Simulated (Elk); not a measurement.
**Compton profiles of LaSe (Fm-3m)**

```
CELL_PARAMETERS angstrom
0.00000 3.03000 3.03000
3.03000 0.00000 3.03000
3.03000 3.03000 0.00000
ATOMIC_POSITIONS crystal
La 0.00000 0.00000 0.00000
Se 0.50000 0.50000 0.50000
```

Level of theory, where no other is named: PBEsol, all-electron APW+lo in Elk 11.2.3 with local patches, scalar-relativistic. k mesh 8×8×8, Fermi-Dirac smearing of 0.027 eV, RKmax 7.5. Cell and positions are as listed in the database, not relaxed. The structure is one entry of a database and needn't be the stable phase.

The momentum density of the 27 electrons in bands (cores left out) is summed up to 8 bohr⁻¹ and integrated over planes: J(p) = ∬ ρ(p) d²p⊥, in electrons a cell per bohr⁻¹, impulse approximation, no correlation correction.

(1) What are the directional profiles (Cartesian directions)?

(2) How many electrons have |p| along the first direction under 4 bohr⁻¹?

Answers

(1) 

```json
{"p (bohr⁻¹)": "0.00", "J[100]": "10.387", "J[110]": "10.214", "J[111]": "10.471"}
{"p (bohr⁻¹)": "0.25", "J[100]": "9.881", "J[110]": "9.898", "J[111]": "9.813"}
{"p (bohr⁻¹)": "0.50", "J[100]": "8.648", "J[110]": "8.756", "J[111]": "8.617"}
{"p (bohr⁻¹)": "0.75", "J[100]": "6.031", "J[110]": "6.262", "J[111]": "6.545"}
{"p (bohr⁻¹)": "1.00", "J[100]": "4.227", "J[110]": "3.841", "J[111]": "3.693"}
{"p (bohr⁻¹)": "1.25", "J[100]": "2.275", "J[110]": "2.363", "J[111]": "2.389"}
{"p (bohr⁻¹)": "1.50", "J[100]": "1.691", "J[110]": "1.743", "J[111]": "1.759"}
{"p (bohr⁻¹)": "1.75", "J[100]": "1.452", "J[110]": "1.449", "J[111]": "1.442"}
{"p (bohr⁻¹)": "2.00", "J[100]": "1.299", "J[110]": "1.289", "J[111]": "1.289"}
{"p (bohr⁻¹)": "2.25", "J[100]": "1.205", "J[110]": "1.188", "J[111]": "1.184"}
{"p (bohr⁻¹)": "2.50", "J[100]": "1.089", "J[110]": "1.102", "J[111]": "1.098"}
{"p (bohr⁻¹)": "2.75", "J[100]": "1.006", "J[110]": "1.005", "J[111]": "1.007"}
{"p (bohr⁻¹)": "3.00", "J[100]": "0.911", "J[110]": "0.908", "J[111]": "0.909"}
{"p (bohr⁻¹)": "3.25", "J[100]": "0.825", "J[110]": "0.812", "J[111]": "0.810"}
{"p (bohr⁻¹)": "3.50", "J[100]": "0.698", "J[110]": "0.709", "J[111]": "0.709"}
{"p (bohr⁻¹)": "3.75", "J[100]": "0.615", "J[110]": "0.619", "J[111]": "0.619"}
{"p (bohr⁻¹)": "4.00", "J[100]": "0.535", "J[110]": "0.539", "J[111]": "0.536"}
```

(2) Twice the area under J[100] is 23.66 (the cutoff trims the planes, and the coarse grid in p adds an error of a per cent or so) of 27; the rest lies at higher momentum, in the tails that orthogonality to the cores and any tightly bound shells give, or beyond the cutoff.

Limits of these numbers: this read-out of Elk was held against a second program or published values on a few crystals only; momentum cutoff trims the tails of tight shells; anisotropy of a metal carries mesh noise.

A run of the Elk calculation behind this (2 atoms in its input, one SCF iteration) took 3.4 min on one thread of Intel Xeon Platinum 8259CL (Skylake/Cascade Lake). Command: `OMP_NUM_THREADS=1 elk`. The host was shared with other jobs, which can slow a run.
